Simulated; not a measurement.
**How far is PAW off for YMg?**

```xyz
2
Lattice="3.7233 0.0000 0.0000 0.0000 3.7233 0.0000 0.0000 0.0000 3.9489" Properties=species:S:1:pos:R:3 pbc="T T T"
Y     1.8616    1.8616    1.9744
Mg    0.0000    0.0000    0.0000
```

Atoms are numbered in the order listed.

Conventional cell: a = 3.723 Å, b = 3.723 Å, c = 3.949 Å, α = 90.00°, β = 90.00°, γ = 90.00°. Y (atom 1) is surrounded by 8 Mg at 3.29 Å and 4 Y at 3.72 Å. Mg (atom 2) has 8 Y at 3.29 Å and 4 Mg at 3.72 Å as nearest neighbours.

The geometry is COD entry 1539461, unchecked; take it as a test cell. The listed cell was then made from it by scaling, straining or moving an atom.

Spin polarisation is left out, and whether a magnetic state lies lower isn't shown here.

Methods: DFT, PBE, PAW with the program's default frozen-core files, scalar-relativistic; DFT, PBE, all-electron LAPW, scalar-relativistic.

For PAW: a Γ-centred 9×9×9 k mesh, Fermi–Dirac smearing of 0.05 eV, cutoff 420 eV, no spin polarisation. LAPW targets a basis error of 0.25 meV/atom. The runs share mesh, smearing and spin set-up. Plane-wave (PAW) pressures include the program's estimate of the Pulay term.

Stress and pressure are positive in compression.

The change that made this cell: z strained by +4 % at fixed volume.

PAW results:

```
       quantity    PAW
 pressure (GPa)   0.21
stress xx (GPa)   0.47
stress zz (GPa)  -0.33
```

Task: What does LAPW (all electrons) give for the same quantities?

Result: 
```tsv
quantity	LAPW
pressure (GPa)	0.19
stress xx (GPa)	0.46
stress zz (GPa)	-0.34
```

Cost: of two timed runs behind this (inputs of 2 atoms), the shorter needed 1.6 s of wall time and the longer 4.1 s, on one thread (processor not recorded). The program was a development build.
